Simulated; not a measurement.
**How much do the gradients of KTiPSe5 depend on the method?**

Cell: a Materials Project structure (computed, not necessarily an observed phase), atoms as given.

Space group C2/m (No. 12); a = 18.6047, b = 7.4281, c = 6.7511 Å, β = 98.50°.

```csv
site,Wyckoff,site symmetry,x,y,z
K,4i,m,0.2694,0.0000,0.7674
Ti,4g,2,0.5000,0.2233,0.0000
P,4i,m,0.1359,0.0000,0.2119
Se7,4i,m,0.9156,0.0000,0.1101
Se8,4i,m,0.4392,0.0000,0.1806
Se9,8j,1,0.4140,0.7396,0.6686
Se14,4i,m,0.2528,0.0000,0.2576
```

One atom of each set is listed; the run and its k-mesh use a cell of 16 atoms with edges of 10.02, 10.02, 6.75 Å.

First run. The numbers come from a DFT calculation (PBE, plane waves and PAW, scalar-relativistic, 420 eV cutoff, Γ-centred 4×4×4 k-points, Fermi–Dirac smearing 0.02 eV).

```
site  V_zz (10²¹ V/m²)     η
   K             -1.10  0.27
  Ti             -2.83  0.32
   P              1.68  0.89
 Se7              34.3  0.15
 Se8              6.85  0.53
 Se9              39.1  0.26
Se14              44.9  0.05
```

Second run. The same atoms and settings, except that the functional is r2SCAN and the cutoff is 500 eV.

(1) Given the first result, estimate the second.

## Answers

(1) 

```tsv
site	V_zz	η	change of V_zz
K	-1.20	0.25	-0.10
Ti	-2.75	0.41	+0.08
P	1.80	0.91	+0.12
Se7	35.6	0.14	+1.33
Se8	5.22	0.74	-1.63
Se9	40.6	0.28	+1.42
Se14	46.3	0.04	+1.40
```

The largest change of V_zz is on Se8, from 6.85 to 5.22. In per cent, |V_zz| changes by +9 on K, -3 on Ti, +7 on P, -24 to +4 on Se (all sites that start above 0.5). Where |V_zz| stays above 0.1, η moves most on Se8, from 0.53 to 0.74.

For the first run: The largest force is 0.4 eV/Å, so the atoms aren't at the calculated equilibrium and relaxing them would move these values.

Cost: of two timed runs behind this (inputs of 16 atoms), the shorter needed 2.2 min of wall time and the longer 4.7 min, on one thread of Arm Neoverse V2. Launch command: `dft run input.yaml --threads 1 --pin off --max-ram 2560MiB --backend cpu --events-out ev --progress --plain --runs-dir out`. The hosts were shared with other jobs. The program was a development build.
